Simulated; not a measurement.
# RbAu under changes of volume

One of the cells (34.410 Å³/atom); the others are scaled copies at fixed shape and fractional positions:

```
CELL_PARAMETERS angstrom
4.09800 0.00000 0.00000
0.00000 4.09800 0.00000
0.00000 0.00000 4.09800
ATOMIC_POSITIONS crystal
Au 0.00000 0.00000 0.00000
Rb 0.50000 0.50000 0.50000
```

- Program: an electronic-structure code
- Functional: PBE
- Potentials or basis: built-in PAW
- Cutoff: 420 eV (not typed: the program's choice for these potentials)
- k mesh: 7 × 7 × 7
- Occupations: fermi-dirac, width 0.05 eV
- Spin: no spin polarisation

```csv
volume (Å³/atom),energy over the lowest point (meV/atom),pressure (GPa),gap on the mesh (eV)
32.345,27.04,2.2,1.06
33.034,18.63,1.7,1.07
33.722,?,?,?
34.410,7.00,1.0,1.10
35.098,3.42,0.7,1.11
35.786,1.13,0.4,1.13
36.475,0.00,0.1,1.14
```

Problem. What does the run at 33.722 Å³/atom give?

Solution. Energy over the lowest point 12.01 meV/atom; pressure 1.3 GPa; gap on the mesh 1.09 eV.

Worked out: A Birch-Murnaghan fit of order 3 (a polynomial in V^(-2/3)) to the other rows has its minimum at 36.88 Å³/atom, just outside them, with B0 = V·E''(V) = 12.2 GPa and B' = 4.7. It gives 12.02 meV/atom at 33.722 Å³/atom, against the run's 12.01, and -dE/dV = 1.3 GPa, against 1.3. A straight line through the other rows of the gap, of slope 0.684 eV per unit of ln V, gives 1.09 eV, against the run's 1.09.

Energies are extrapolated to zero smearing.

Caveats: odd divisions of the mesh miss points on the zone boundary, where band edges often lie, so the gap on the mesh can be too wide; spin-orbit coupling is left out, which moves the levels of the heavy elements.

A mesh can miss the band edges.

Run times: 7 timed runs behind this (PBE single point; inputs of 2 atoms) took 1.3 to 1.8 s of wall time each (median 1.5 s), on 2 threads of Intel Xeon at 2.7 GHz. Launch command: `dft run input.yaml --threads 2 --pin off --max-ram 5120MiB --backend cpu --events-out ev --progress --plain --runs-dir out`. The hosts were shared, so the times are rough. The program was a development build.
